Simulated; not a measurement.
YNi$_{5}$: constraining the magnetisation

System: YNi$_{5}$, a measured crystal structure (space group P6/mmm); the cell holds 6 atoms. Source: COD entry 1537724, which need not be the ambient phase.

```
Ni Y
1.0
     4.86700    0.00000    0.00000
    -2.43350    4.21495    0.00000
     0.00000    0.00000    3.97300
Ni Y
5 1
Cartesian
  0.0000 2.8100 0.0000
  2.4335 1.4050 0.0000
  2.4335 0.0000 1.9865
  1.2168 2.1075 1.9865
  -1.2168 2.1075 1.9865
  0.0000 0.0000 0.0000
```

Atoms are numbered from 1 in the order listed.

Level of theory: DFT, PBE, PAW, plane waves, scalar-relativistic in a development build ahead of 0.2.0.

* Plane-wave cutoff: 420 eV
* k-point mesh: 6×6×6 (Γ-centred)
* Occupations: Fermi–Dirac smearing, 0.1 eV
* Valence electrons: 101

Moments by site are taken inside atomic spheres; the rest lies between them.

A small moment in a metal is sensitive to the mesh and the smearing.

For a metal this mesh leaves errors of several meV/atom.

The total moment of the cell is held fixed (separate Fermi levels for the two spins), shared at the start among the Ni atoms with one sign; no search for lower states follows. F is the free energy per cell, and F(lowest) that of the lowest run, the runs with a free moment included. Each row is one local solution, which need not be the lowest state at that M. The run at M = 0 starts without moments and gives the spin-unpolarised solution; a state with cancelling moments wasn't tried, and may lie lower.

The run at M = 3.00 μB took 13 s on 2 threads of Arm Neoverse V2, with other jobs on the host, peak memory 0.52 GiB.

| fixed M (μB/cell) | F − F(lowest) (meV/cell) | moments of Ni1 Ni2 Ni3 Ni4 Ni5 (μB) |
| --- | --- | --- |
| 0.00 | 3 | 0.00 0.00 0.00 0.00 0.00 |
| 0.75 | 1 | 0.14 0.14 0.19 0.19 0.19 |
| 1.50 | ? | ? |
| 2.25 | 58 | 0.41 0.41 0.53 0.53 0.53 |
| 3.00 | 215 | 0.54 0.54 0.66 0.66 0.66 |
| 3.75 | ? | ? |
| 4.50 | 902 | 0.77 0.77 0.88 0.88 0.88 |
| 5.25 | 1404 | 0.88 0.88 0.99 0.99 0.99 |
| 6.00 | 1978 | 0.98 0.98 1.09 1.09 1.09 |

**Question.** Fill in the row for M = 1.50 μB.

**Answer.** 5 meV; moments Ni1 0.28, Ni2 0.28, Ni3 0.37, Ni4 0.37, Ni5 0.37 μB.

**Question.** Fill in the row for M = 3.75 μB.

**Answer.** 494 meV; moments Ni1 0.66, Ni2 0.66, Ni3 0.77, Ni4 0.77, Ni5 0.77 μB.

**Question.** Where do runs with a free total moment end?

**Answer.** “parallel moments scaled by 0.1, free total moment [Ni1 0.20, Ni2 0.20, Ni3 0.20, Ni4 0.20, Ni5 0.20 μB]” ends at 1.04 μB, 0 meV; “parallel moments, free total moment [Ni1 2.00, Ni2 2.00, Ni3 2.00, Ni4 2.00, Ni5 2.00 μB]” ends at 1.04 μB, 0 meV. No free run was started from opposed moments.
